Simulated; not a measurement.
# BeSe: a single-point run

Wanted: a converged single-point run for BeSe, and a check of what comes out. The structure is shown as the input types it.

Method: density functional or hybrid calculation with the settings of its input, plane waves (as first typed).

3 further runs of the same task are left out: 3 that didn't finish.

### Step 1. The starting structure

The structure is cubic, space group F-43m (No. 216). The conventional cell has a = 5.162 Å, b = 5.162 Å, c = 5.162 Å, α = 90.00°, β = 90.00°, γ = 90.00°. Be (site symmetry -43m) is surrounded by 4 Se at 2.24 Å. Se (site symmetry -43m) has 4 Be at 2.24 Å as nearest neighbours.

Coordinates:

```
CELL_PARAMETERS angstrom
0.00000 2.58104 2.58104
2.58104 0.00000 2.58104
2.58104 2.58104 0.00000
ATOMIC_POSITIONS crystal
Be 0.00000 0.00000 0.00000
Se 0.25000 0.25000 0.25000
```

### Step 2. The calculation

Input file input.yaml:

```yaml
crystal:
  lattice:
    - [0.0, 2.5810355899, 2.5810355899]
    - [2.5810355899, 0.0, 2.5810355899]
    - [2.5810355899, 2.5810355899, 0.0]
  atoms:
    - { symbol: Be, position: [0.0, 0.0, 0.0] }
    - { symbol: Se, position: [0.25, 0.25, 0.25] }
kpoints:
  mp_grid: { grid: [6, 6, 6] }
hamiltonian:
  xc: pbesol
scf:
  occupations: { method: fixed }
  n_extra_bands: 4
  max_iter: 78
output:
  forces: true
  stress: true
  eigenvalues: true
basis:
  ecutwfc: 40
```

Started as:

```bash
dft run input.yaml --threads 4 --pin off --max-ram 3686MiB --backend cpu --events-out ev --progress --plain --runs-dir out
```

Q: Will this input give a usable result? If not, why, and what should change?

The run converged and reported no error, with warnings (band overlap at count, cushion resolved, cutoff below recommended). It gives a pressure of -4251 GPa, which is large.

The suspect setting: basis.ecutwfc is 40. The cutoff lies far under what these potentials need. The potentials' recommended cutoff is 420 eV.

Run again and compare: delete basis.ecutwfc (the default then holds).

Of two timed runs behind this (inputs of 2 atoms), the shorter took 0.46 s of wall time and the longer 0.79 s, on 4 threads (processor not recorded). Among them: PBEsol single point, 0.79 s. The program was a development build.
